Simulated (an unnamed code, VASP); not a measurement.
# Cross-check of Si62As (As-vacancy pair (E centre) in Si) between VASP and the unnamed code, part 2 of 4

One calculation is typed for both programs; each brings its own data sets. How far apart do they land? Of the first pair: The structure shown is the start of the unnamed-code relaxation below; VASP solves that cell, so the two are compared at the walk's first step.

VASP 6.6.1 and the unnamed code.

So far: The structure; the unnamed code: relaxation, PBE.

### Step 3. VASP: single point, PBE, start cell, pair 1

Level of this step: PBE; plane waves and PAW (Si, As) (VASP).

The same cell, functional, mesh and smearing now go to VASP, with its own data sets.

Lines of VASP's logs that name or quote its potential files are left out.

The input, INCAR:

```
SYSTEM = Si62As
PREC = Accurate
ENCUT = 400
EDIFF = 1E-06
NELM = 120
ISMEAR = -1
SIGMA = 0.01
LREAL = Auto
ALGO = Normal
GGA = PE
NELECT = 254
NBANDS = 176
LORBIT = 11
LWAVE = .FALSE.
LCHARG = .FALSE.
ISIF = 2
ISYM = 0
LASPH = .TRUE.
GGA_COMPAT = .FALSE.
EFERMI = MIDGAP
NCORE = 2
```

The input, POSCAR:

```
Si62As
1.0
   10.9433375672      0.0000000000      0.0000000000
    0.0000000000     10.9433375672      0.0000000000
    0.0000000000      0.0000000000     10.9433375672
Si As
62 1
Direct
    0.9973610428      0.0083790708      0.2434371583
    0.9913482519      0.2567370313      0.9999390497
    0.2419226295      0.9927671061      0.9983611947
    0.1357044860      0.1271516109      0.3760140793
    0.1329368660      0.3738432608      0.1175225558
    0.3754250451      0.1358583696      0.1235305949
    0.9894114570      0.0013657625      0.7525024198
    0.9891799920      0.2513811699      0.5011241741
    0.2481326180      0.9942050586      0.4908799502
    0.2541313363      0.2401142233      0.7476658697
    0.1340592841      0.1197728748      0.8717060898
    0.1263217909      0.3832468819      0.6178946741
    0.3647260240      0.1231586791      0.6216385959
    0.3756947069      0.3834069793      0.8820059640
    0.0071746850      0.4948854010      0.2565274975
    0.9995229061      0.7607469795      0.0021255855
    0.2572045304      0.4972167738      0.0077840969
    0.2425382552      0.7530104001      0.2425498605
    0.1293778969      0.6152774653      0.3775594945
    0.1250493272      0.8848988657      0.1297173729
    0.3649353751      0.6284074632      0.1277083880
    0.3760962298      0.8767630479      0.3642327558
    0.0106854056      0.4982082447      0.7516895965
    0.9936056071      0.7496089698      0.5088995899
    0.2561603334      0.5071911531      0.5055301425
    0.2555829958      0.7405640144      0.7501888660
    0.1207225850      0.6179597365      0.8677624118
    0.1256017181      0.8640530315      0.6247879094
    0.3745889200      0.6358973172      0.6261503822
    0.3759107288      0.8842133344      0.8691238794
    0.4989681591      0.9948412448      0.2403788592
    0.5085064740      0.2514525375      0.0067656690
    0.7545824068      0.0090374622      0.0041915914
    0.7420452810      0.2569755326      0.2471176625
    0.6208710970      0.1176359581      0.3819976286
    0.6356417279      0.3775549255      0.1256851478
    0.8745056014      0.1172433905      0.1327352822
    0.8843144005      0.3793440506      0.3711770724
    0.5034697108      0.0102872638      0.7484580412
    0.4932608509      0.2469168097      0.5080821062
    0.7481218549      0.0106451984      0.4981568892
    0.7602259319      0.2492774241      0.7461072959
    0.6316905567      0.1190688848      0.8813483949
    0.6315191282      0.3708937950      0.6171972635
    0.8837536026      0.1184607522      0.6240745073
    0.8813793727      0.3750053377      0.8839189087
    0.4959561895      0.5090845426      0.2546219545
    0.5060833558      0.7471486601      0.9913336311
    0.7477294701      0.4895464448      0.0024105991
    0.7406424183      0.7516333979      0.2445217452
    0.6318436179      0.6182923590      0.3803307697
    0.6188272050      0.8840618267      0.1251553278
    0.8775572298      0.6166710986      0.1316583712
    0.8776993254      0.8644546458      0.3763238568
    0.4917620394      0.4987065387      0.7571209377
    0.5028719955      0.7462960865      0.5099134488
    0.7447448230      0.5084476254      0.4953885382
    0.7452377257      0.7440000777      0.7421536574
    0.6317558019      0.6166114276      0.8729423671
    0.6355722792      0.8747158663      0.6278965588
    0.8836097708      0.6182105741      0.6251415492
    0.8844553081      0.8712014905      0.8790511981
    0.2478209215      0.2451941177      0.2403875403
```

The input, KPOINTS:

```
Points of the shifted mesh
1
Reciprocal
 0.2500000000  0.2500000000  0.2500000000 1
```

Potentials, in the order of the species: Si and As (PBE family, release 64).

Run with:

```
$ mpirun -np 8 vasp_std
```

Numbers of over 12 decimals in the logs are rounded to 6 here.

What it wrote:

```text
[banner, memory and clock lines left out]
running    8 mpi-ranks, on    1 nodes
[...]
LDA part: xc-table for (Slater+PW92), standard interpolation
 POSCAR, INCAR and KPOINTS ok, starting setup
[...]
entering main loop
       N       E                     dE             d eps       ncg     rms          rms(c)
DAV:   1     0.560328880896E+03    0.56033E+03   -0.81865E+04   352   0.964E+02
DAV:   2    -0.273749172089E+03   -0.83408E+03   -0.78602E+03   424   0.163E+02
DAV:   3    -0.330129332415E+03   -0.56380E+02   -0.55274E+02   440   0.382E+01
DAV:   4    -0.331525551032E+03   -0.13962E+01   -0.13838E+01   440   0.724E+00
DAV:   5    -0.331568893857E+03   -0.43343E-01   -0.43273E-01   440   0.119E+00BRMIX: very serious problems
 the old and the new charge density differ
 old charge density:   253.00000 new  254.00000
    0.268E+01
DAV:   6    -0.327384934885E+03    0.41840E+01   -0.48216E+00   416   0.302E+00    0.164E+01
DAV:   7    -0.326440213909E+03    0.94472E+00   -0.12128E+01   424   0.453E+00    0.506E+00
DAV:   8    -0.325832532057E+03    0.60768E+00   -0.14418E+00   416   0.247E+00    0.245E+00
DAV:   9    -0.325620874715E+03    0.21166E+00   -0.51529E-01   416   0.114E+00    0.139E+00
[...]
DAV:  20    -0.325608517393E+03   -0.16071E-05   -0.10908E-05   264   0.276E-03    0.991E-03
DAV:  21    -0.325608517222E+03    0.17108E-06   -0.24521E-05   272   0.290E-03    0.646E-03
DAV:  22    -0.325608516980E+03    0.24189E-06   -0.11800E-06   208   0.142E-03
   1 F= -.32560852E+03 E0= -.32559695E+03  d E =-.231391E-01
```

OUTCAR, selected parts (step 3):

```text
  Total       14.5290242     16.6283935     19.2817534    -10.8850160    -20.0730221     -2.4292652
  in kB       17.7622362     20.3287880     23.5726126    -13.3073098    -24.5399660     -2.9698609
  external PRESSURE =      20.5545456 kB  Pullay stress =       0.0000000 kB

 POSITION                                       TOTAL-FORCE (eV/Angst)
 -----------------------------------------------------------------------------------
     10.91446      0.09170      2.66401         1.223757     -1.506217      2.660430
     10.84866      2.80956     10.94267         1.997534     -2.068660      1.002601
      2.64744     10.86419     10.92540         1.801741      0.974516      0.011730
      1.48506      1.39146      4.11485        -2.188254      0.122569     -0.439314
      1.45477      4.09109      1.28609        -1.788068     -0.427703      0.487444
      4.10840      1.48674      1.35184         0.158250     -2.253161     -0.915742
     10.82746      0.01495      8.23489         2.378935     -0.960188      0.131395
     10.82493      2.75095      5.48397         2.023962      0.027205     -0.380889
      2.71540     10.87992      5.37187         0.254276     -0.485927      0.765501
      2.78104      2.62765      8.18196        -0.722071      2.104247      0.485525
      1.46706      1.31072      9.53937        -1.906890      0.628078      0.309323
      1.38238      4.19400      6.76183         0.411489     -1.520197      0.371178
      3.99132      1.34777      6.80280         1.049214     -0.681169     -0.323535
      4.11135      4.19575      9.65209         0.213387     -2.157085     -0.221563
[...]
-----------------------------------------------------------------------------------
    total drift:                               -0.002306      0.002873      0.004599

  FREE ENERGIE OF THE ION-ELECTRON SYSTEM (eV)
  ---------------------------------------------------
  free  energy   TOTEN  =      -325.6085169799 eV

  energy  without entropy=     -325.5853778638  energy(sigma->0) =     -325.59694742

[... 3 further parts left out ...]
[key lines of the parts left out:]
E-fermi :   6.1212
```

The run ends at a pressure of 2.06 GPa, with forces up to 3.5 eV/Å.

### Step 4. Comparison

Known differences besides the potentials themselves: the cutoff is 300 eV in the unnamed code and 400 eV in VASP (PREC = Accurate, projectors in real space); the unnamed code's log warns that its cutoff lies below the recommended one. Total energies have different zeros and are not compared.

Forces on 10 of the 63 atoms, those with the largest forces and the largest differences (eV/Å; atoms numbered as in POSCAR):

| atom | unnamed code x, y, z | VASP x, y, z |
| --- | --- | --- |
| Si1 | 1.232, -1.512, 2.666 | 1.224, -1.506, 2.660 |
| Si2 | 2.002, -2.072, 1.015 | 1.998, -2.069, 1.003 |
| Si4 | -2.167, 0.139, -0.460 | -2.188, 0.123, -0.439 |
| Si5 | -1.773, -0.451, 0.501 | -1.788, -0.428, 0.487 |
| Si6 | 0.135, -2.228, -0.893 | 0.158, -2.253, -0.916 |
| Si27 | 1.389, 1.490, 2.161 | 1.385, 1.481, 2.159 |
| Si36 | -2.675, 0.405, 0.656 | -2.666, 0.408, 0.656 |
| Si37 | -0.937, 2.882, -0.965 | -0.929, 2.874, -0.960 |
| Si51 | -2.136, 2.318, -1.619 | -2.123, 2.308, -1.608 |
| Si57 | 2.511, -2.183, 1.284 | 2.502, -2.174, 1.268 |

The forces differ by 6.9 meV/Å r.m.s., which is 0.6 % of the r.m.s. force of 1.181 eV/Å (both taken over all components). The cell carries a charge of -1 e against a uniform background, so its pressure also hangs on how the neutralising background is counted, and in a defect's cell a gap may be the spacing between its levels.

### Step 5. VASP: single point, PBE, pair 2

A single point takes one fixed geometry, so differences don't come from the geometry; what else differs is listed under the comparison.

INCAR: that of step 3 with these lines changed.

```diff
@@ -20,2 +20,2 @@
 EFERMI = MIDGAP
-NCORE = 2
+KPAR = 4
```

The input, POSCAR:

```
Si62As
1.0
   10.9433375672      0.0000000000      0.0000000000
    0.0000000000     10.9433375672      0.0000000000
    0.0000000000      0.0000000000     10.9433375672
Si As
62 1
Direct
    0.9995440239      0.0018217263      0.2492360522
    0.0009112856      0.2495340585      0.0000254034
    0.2501198777      0.0018376591      0.9985704127
    0.1289639845      0.1257549766      0.3719102874
    0.1273978106      0.3703048221      0.1264409473
    0.3728088394      0.1257782333      0.1279852577
    0.0016213906      0.9994351204      0.7491440012
    0.0045143376      0.2510402381      0.4976112479
    0.2525993559      0.0016944976      0.5006862691
    0.2547399575      0.2495307114      0.7451962379
    0.1265477283      0.1271378292      0.8718473767
    0.1419884996      0.3765303483      0.6095947823
    0.3833152869      0.1243842636      0.6235993849
    0.3757963431      0.3753468228      0.8746884088
    0.0022658933      0.4985566815      0.2490354236
    0.9998411399      0.7482079075      0.9988802652
    0.2499359285      0.4985837990      0.0013172167
    0.2477598770      0.7555952318      0.2468536977
    0.1307476191      0.6242617852      0.3719618774
    0.1226730400      0.8784188265      0.1217144050
    0.3727891360      0.6245063914      0.1295664146
    0.3761313150      0.8756851114      0.3752582745
    0.0067408714      0.4971726070      0.7441140920
    0.0029215796      0.7462773560      0.4998695147
    0.2776558743      0.5003434459      0.4728500670
    0.2515950755      0.7481322629      0.7484852941
    0.1264801777      0.6231326371      0.8737853369
    0.1268256728      0.8742635507      0.6236831277
    0.3779328069      0.6238873625      0.6214571298
    0.3760037170      0.8727467022      0.8770838670
    0.5015272360      0.0017380113      0.2517008065
    0.4985346204      0.2510821567      0.0035942237
    0.7501192724      0.9994321430      0.0007359061
    0.7460495371      0.2495804744      0.2537946695
    0.6243296367      0.1245317051      0.3824574315
    0.6104947887      0.3766541627      0.1410469186
    0.8727682251      0.1271342575      0.1257036550
    0.8755827913      0.3753467948      0.3749185294
    0.5013868919      0.9984989853      0.7530190378
    0.4861757948      0.2564464372      0.4854613502
    0.7538406627      0.9985676748      0.5004268691
    0.7494974183      0.2505233471      0.7486052249
    0.6256332424      0.1260388675      0.8772602884
    0.6198077501      0.3660206175      0.6189088476
    0.8781188641      0.1260661474      0.6246894886
    0.8758377691      0.3731625728      0.8748233479
    0.4734875912      0.5005097766      0.2764791338
    0.5008486662      0.7463912911      0.0018808961
    0.7450857164      0.4971543447      0.0057409993
    0.7494043049      0.7481166287      0.2506674311
    0.6222331095      0.6238625957      0.3769048298
    0.6245907994      0.8743240041      0.1259048115
    0.8747322589      0.6231185988      0.1255173397
    0.8780120645      0.8727370432      0.3751328988
    0.5018665095      0.4966674304      0.7465956100
    0.5031960571      0.7533495630      0.5023025994
    0.7474366154      0.4967079737      0.5009114869
    0.7520953578      0.7465284525      0.7511104954
    0.6247827028      0.6213193806      0.8754246818
    0.6291679709      0.8757499355      0.6282546449
    0.8763897063      0.6212722131      0.6237979746
    0.8757686867      0.8745034934      0.8748253892
    0.2701676571      0.2661674176      0.2692549635
```

The input, KPOINTS:

```
Points of the shifted mesh
8
Reciprocal
 0.2500000000  0.2500000000  0.2500000000 1
 0.2500000000  0.2500000000  0.7500000000 1
 0.2500000000  0.7500000000  0.2500000000 1
 0.2500000000  0.7500000000  0.7500000000 1
 0.7500000000  0.2500000000  0.2500000000 1
 0.7500000000  0.2500000000  0.7500000000 1
 0.7500000000  0.7500000000  0.2500000000 1
 0.7500000000  0.7500000000  0.7500000000 1
```

Run with:

```
$ mpirun -np 8 vasp_std
```

What it wrote:

```text
[banner, memory and clock lines left out]
running    8 mpi-ranks, on    1 nodes
[...]
|                                                                             |
|           W    W    AA    RRRRR   N    N  II  N    N   GGGG   !!!           |
|           W    W   A  A   R    R  NN   N  II  NN   N  G    G  !!!           |
|           W    W  A    A  R    R  N N  N  II  N N  N  G       !!!           |
|           W WW W  AAAAAA  RRRRR   N  N N  II  N  N N  G  GGG   !            |
|           WW  WW  A    A  R   R   N   NN  II  N   NN  G    G                |
|           W    W  A    A  R    R  N    N  II  N    N   GGGG   !!!           |
|                                                                             |
|     For optimal performance we recommend to set                             |
|       NCORE = 2 up to number-of-cores-per-socket                            |
|     NCORE specifies how many cores store one orbital (NPAR=cpu/NCORE).      |
|     This setting can greatly improve the performance of VASP for DFT.       |
[...]
DAV:   5    -0.337760977062E+03   -0.38405E-01   -0.38331E-01  3472   0.112E+00BRMIX: very serious problems
 the old and the new charge density differ
 old charge density:   253.00000 new  254.00000
BRMIX: very serious problems
 the old and the new charge density differ
 old charge density:   253.00000 new  254.00000
BRMIX: very serious problems
 the old and the new charge density differ
 old charge density:   253.00000 new  254.00000
BRMIX: very serious problems
 the old and the new charge density differ
 old charge density:   253.00000 new  254.00000
    0.259E+01
DAV:   6    -0.333881614956E+03    0.38794E+01   -0.27104E+00  3392   0.266E+00    0.157E+01
DAV:   7    -0.332347079073E+03    0.15345E+01   -0.46090E+00  3304   0.342E+00    0.126E+00
DAV:   8    -0.332368439476E+03   -0.21360E-01   -0.34769E-01  3288   0.113E+00    0.860E-01
DAV:   9    -0.332375137265E+03   -0.66978E-02   -0.41385E-02  3440   0.360E-01    0.465E-01
[...]
DAV:  14    -0.332382594176E+03    0.17973E-05   -0.19094E-05  3504   0.817E-03    0.110E-02
DAV:  15    -0.332382595481E+03   -0.13049E-05   -0.52026E-06  3080   0.405E-03    0.276E-03
DAV:  16    -0.332382596112E+03   -0.63053E-06   -0.86554E-07  1856   0.177E-03
   1 F= -.33238260E+03 E0= -.33238256E+03  d E =-.737857E-04
```

OUTCAR, selected parts (step 5):

```text
  Total       -3.2083805      3.3166247     -3.1699007     -0.1679227     -0.1976074      7.0542877
  in kB       -3.9223565      4.0546888     -3.8753136     -0.2052914     -0.2415819      8.6241115
  external PRESSURE =      -1.2476604 kB  Pullay stress =       0.0000000 kB

 POSITION                                       TOTAL-FORCE (eV/Angst)
 -----------------------------------------------------------------------------------
     10.93835      0.01994      2.72747         0.021177      0.005022      0.004256
      0.00997      2.73074      0.00028        -0.007179     -0.105459     -0.007415
      2.73715      0.02011     10.92769         0.006411      0.006916      0.023538
      1.41130      1.37618      4.06994        -0.070897     -0.052363     -0.007478
      1.39416      4.05237      1.38369         0.042777     -0.004943      0.048149
      4.07977      1.37643      1.40059        -0.009384     -0.053752     -0.066933
      0.01774     10.93716      8.19814         0.018262     -0.001115      0.039566
      0.04940      2.74722      5.44553         0.037860      0.030562      0.009919
      2.76428      0.01854      5.47918         0.036193     -0.019680      0.011632
      2.78771      2.73070      8.15493        -0.012702      0.022209      0.029107
      1.38485      1.39131      9.54092         0.004158     -0.017117     -0.014530
      1.55383      4.12050      6.67100        -0.050267      0.208960      0.053559
      4.19475      1.36118      6.82426        -0.175257      0.083335     -0.114062
      4.11247      4.10755      9.57201        -0.016439     -0.039757     -0.030925
[...]
-----------------------------------------------------------------------------------
    total drift:                                0.008480     -0.009111      0.002956

  FREE ENERGIE OF THE ION-ELECTRON SYSTEM (eV)
  ---------------------------------------------------
  free  energy   TOTEN  =      -332.3825961119 eV

  energy  without entropy=     -332.3825223262  energy(sigma->0) =     -332.38255922

[... 1 part as in an earlier step ...]

[... 1 further part left out ...]
```

The run ends at a pressure of -0.12 GPa, with forces up to 0.35 eV/Å.

(Part 2 of 4 ends here.)

[Lines on the potential files, build, host, timing and source positions are cut from VASP's logs without a mark.]

[Logs are printed without paths, hosts, clocks, repeated set-up lines and the standing remarks that a program may print on its own settings, such as how far it seeks lower states.]

[Hosts, paths, dates, database ids (printed as entryN), source tags and the programs' standing remarks are cut or masked in the printed files.]

[VASP runs that did not converge can be left out without a line of their own.]
